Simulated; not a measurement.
LaCoC2: tuning --threads

LaCoC2:

```
CELL_PARAMETERS angstrom
2.72883 -2.73067 0.00000
2.72883 2.73067 0.00000
-1.59054 0.00000 7.23541
ATOMIC_POSITIONS crystal
La 0.92380 0.07361 0.00229
La 0.07361 0.92380 0.50229
Co 0.48468 0.62900 0.19523
Co 0.62900 0.48468 0.69523
C 0.55796 0.40507 0.42576
C 0.40507 0.55796 0.92576
C 0.50834 0.15152 0.27372
C 0.15152 0.50834 0.77372
```

The cell comes from a database or a generator and needn't be the stable form of this composition.

```yaml
Program: an electronic-structure code
Task: tuning run
Functional: PBE
Potentials_or_basis: SPMS NC
Cutoff: "1034 eV (not typed: the program's choice for these potentials)"
k_mesh: 6 × 6 × 3
Occupations: methfessel-paxton, width 0.1 eV
Spin: collinear spin, ferromagnetic start
Starting_moments: "[0.0, 0.0, 2.0, 2.0, 0.0, 0.0, 0.0, 0.0] μB"
```

These are the settings of the first run; the series varies --threads, with any setting tied to it.

Hardware: Arm Neoverse N1.

Q: The values tried are 56, 32, 16, 8, 4, 2, 1. Which gives the shortest run?

A: Fastest here: 56 (11 s); slowest of those that converged: 1 (470 s). These are single runs, one after another on one machine, so differences under about a fifth mean little.

```
--threads  energy less the last converged row (meV/atom)  SCF cycles  wall time (s)  peak memory (GiB)
       56                                           0.00          20             11                3.3
       32                                           0.00          20             17                  3
       16                                           0.00          20             32                  2
        8                                           0.00          20             62                1.4
        4                                           0.00          20            120                1.1
        2                                           0.00          20            240                  1
        1                                           0.00          20            470               0.99
```

Caveat: the starting moments collapsed, and a magnetic state may lie lower; the starting moments weren't kept.
